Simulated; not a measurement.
Crystal: Zr2CN.

```
CELL_PARAMETERS angstrom
1.64498 0.94973 5.37262
-1.64498 0.94973 5.37262
0.00000 -1.89946 5.37262
ATOMIC_POSITIONS crystal
Zr 0.25093 0.25093 0.25093
Zr 0.74907 0.74907 0.74907
N 0.50000 0.50000 0.50000
C 0.00000 0.00000 0.00000
```

The cell comes from a database or a generator and needn't be the stable form of this composition.

Base run:

- Program: an electronic-structure code
- Functional: r2SCAN
- Potentials or basis: built-in PAW
- Cutoff: 500 eV (not typed: the program's choice for these potentials)
- k mesh: 9 × 9 × 9
- Occupations: fermi-dirac, width 0.05 eV
- Spin: no spin polarisation

Its results: band gap on the k mesh none (metal or under the smearing width); pressure -0.2 GPa; largest force 0.013 eV/Å.

**Question.** The run is repeated on the same cell with these changes: functional from r2SCAN to LDA; cutoff from 500 eV (not typed: the program's choice for these potentials) to 420 eV (not typed: the program's choice for these potentials). What comes out?

**Answer.** Band gap on the k mesh none (metal or under the smearing width); pressure -10.3 GPa; largest force 0.106 eV/Å.

Caveats: the PAW data sets come from PBE, with cores solved anew for the run's functional, which leaves a small shift of forces and pressure.

Wall times with 4 atoms in the input: LDA band structure, 6.3 s; r2SCAN band structure, 11 s. They ran on 2 threads of Intel Xeon Platinum 8259CL (Skylake/Cascade Lake). Launch command: `dft run input.yaml --threads 2 --pin off --max-ram 5632MiB --backend cpu --events-out ev --progress --plain --runs-dir out`. This isn't a like-for-like benchmark. The hosts were shared, and the program was a development build.
